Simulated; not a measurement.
RbC2N3: gradients before and after relaxing the atoms

Start: a structure deposited in the COD, atoms as given.

Space group Pbcm (No. 57); a = 8.5609, b = 6.6171, c = 7.6507 Å.

| site | Wyckoff | site symmetry | x | y | z |
| --- | --- | --- | --- | --- | --- |
| Rb | 4c | 2.. | 0.6863 | 0.2500 | 0.0000 |
| C5 | 4d | ..m | 0.3191 | 0.2683 | 0.2500 |
| C9 | 4d | ..m | 0.0733 | 0.1549 | 0.2500 |
| N13 | 4d | ..m | 0.9447 | 0.1460 | 0.2500 |
| N17 | 4d | ..m | 0.2180 | 0.1163 | 0.2500 |
| N21 | 4d | ..m | 0.4180 | 0.3836 | 0.2500 |

One atom of each set is listed.

Level of theory: DFT, PBE, plane waves and PAW, scalar-relativistic, 420 eV cutoff, Γ-centred 4×4×4 k-points, Fermi–Dirac smearing 0.02 eV.

The largest force at the start is 10.0 eV/Å. Relaxing the ions at fixed cell moves them by 0.140 Å at most (atom 13, N) and 0.074 Å rms. End positions:

Rb (0.6821, 0.2500, 0.0000)
C5 (0.3172, 0.2693, 0.2500)
C9 (0.0660, 0.1439, 0.2500)
N13 (0.9286, 0.1424, 0.2500)
N17 (0.2175, 0.1217, 0.2500)
N21 (0.4203, 0.3883, 0.2500)

| site | moved (Å) | first shell before | first shell after | V_zz before (10²¹ V/m²) | η before |
| --- | --- | --- | --- | --- | --- |
| Rb | 0.035 | 8 N at 3.00–3.21 Å | 8 N at 2.94–3.23 Å | 1.57 | 0.97 |
| C5 | 0.018 | 2 N at 1.14–1.33 Å, angle 173° | 2 N at 1.18–1.30 Å, angle 173° | -2.73 | 0.16 |
| C9 | 0.096 | 2 N at 1.10–1.26 Å, angle 165° | 2 N at 1.18–1.31 Å, angle 173° | -2.67 | 0.02 |
| N13 | 0.140 | 1 C at 1.10 Å | 1 C at 1.18 Å | -5.97 | 0.42 |
| N17 | 0.036 | 2 C at 1.26–1.33 Å, angle 119° | 2 C at 1.30–1.31 Å, angle 125° | 7.60 | 0.59 |
| N21 | 0.037 | 1 C at 1.14 Å | 1 C at 1.18 Å | -4.91 | 0.45 |

Task: What are V_zz and η after the relaxation?

Result: 

```json
{"site": "Rb", "V_zz after": "2.41", "η after": "0.37", "change of V_zz": "+0.84"}
{"site": "C5", "V_zz after": "-2.56", "η after": "0.17", "change of V_zz": "+0.17"}
{"site": "C9", "V_zz after": "-2.24", "η after": "0.08", "change of V_zz": "+0.43"}
{"site": "N13", "V_zz after": "-3.96", "η after": "0.49", "change of V_zz": "+2.01"}
{"site": "N17", "V_zz after": "7.90", "η after": "0.39", "change of V_zz": "+0.30"}
{"site": "N21", "V_zz after": "-3.52", "η after": "0.58", "change of V_zz": "+1.39"}
```

The largest change of V_zz is on N13, from -5.97 to -3.96. In per cent, |V_zz| changes by +54 on Rb, -16 to -6 on C, -34 to +4 on N (all sites that start above 0.5). Where |V_zz| stays above 0.1, η moves most on Rb, from 0.97 to 0.37. Forces this large mark an entry whose positions are poorly determined or wrongly transcribed.

Without spin–orbit coupling (the program notes it for Rb) the gradients can shift by some per cent, and by up to a factor of two, as the program warns.
Before: The database positions are far from the calculated equilibrium, so these values describe the entry as written and may be far from the real compound's.
After: The database positions were far from equilibrium, so the relaxed structure may not be the compound's real one.

Of two timed runs behind this (inputs of 24 atoms), the shorter needed 1.8 min of wall time and the longer 9.8 min, on one thread of Arm Neoverse V2. Launch command: `dft run input.yaml --threads 1 --pin off --max-ram 3072MiB --backend cpu --events-out ev --progress --plain --runs-dir out`. The hosts were shared, and the program was a development build.
